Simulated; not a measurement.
Fe (Fmmm), DFT, LDA, PAW with the program's default frozen-core files, scalar-relativistic.

Command: `dft run input.yaml --threads 2 --pin off --max-ram 5120MiB --backend cpu --events-out ev --progress --plain --runs-dir out`

```yaml
crystal:
  lattice:
    - [1.7000753688, -1.7262356591, 0.0]
    - [1.7000753688, 1.7262356591, 0.0]
    - [0.0, 0.0, 3.7097032485]
  atoms:
    - { symbol: Fe, position: [0.5, 0.5, 0.5], spin: 1.4, spin_axis: [0.0, 0.0, -1.0] }
    - { symbol: Fe, position: [0.0, 0.0, 0.0], spin: 1.4, spin_axis: [0.0, 0.0, 1.0] }
magnetization:
  noncollinear: true
  spin_spiral: { q: [-0.1666666667, 0.1666666667, 0.0] }
kpoints:
  mp_grid: { grid: [12, 12, 8] }
scf:
  occupations: { method: fermi_dirac, width: 0.08 }
  max_iter: 60
  lower_state_search: "off"
hamiltonian:
  xc: lda
  pseudopotentials: { kind: paw }
output:
  eigenvalues: false
```

Task: How does this run end?

Result: The program refused the input. Moments along the rotation axis don't turn, so there is no spiral.
```
Error: inconsistent input (magnetization.spin_spiral, crystal.atoms[].spin_axis): no atom starts with a moment across z, which is what a spiral turns (a moment without a spin_axis starts along z); type a spin_axis across z, or at a slant to it for a cone
```

The run behind this (2 atoms in its input) lasted 0.04 s of wall time on 2 threads of Arm Neoverse V1, with a peak memory of 0.051 GiB. The host was shared, so the time is rough. The program was a development build.
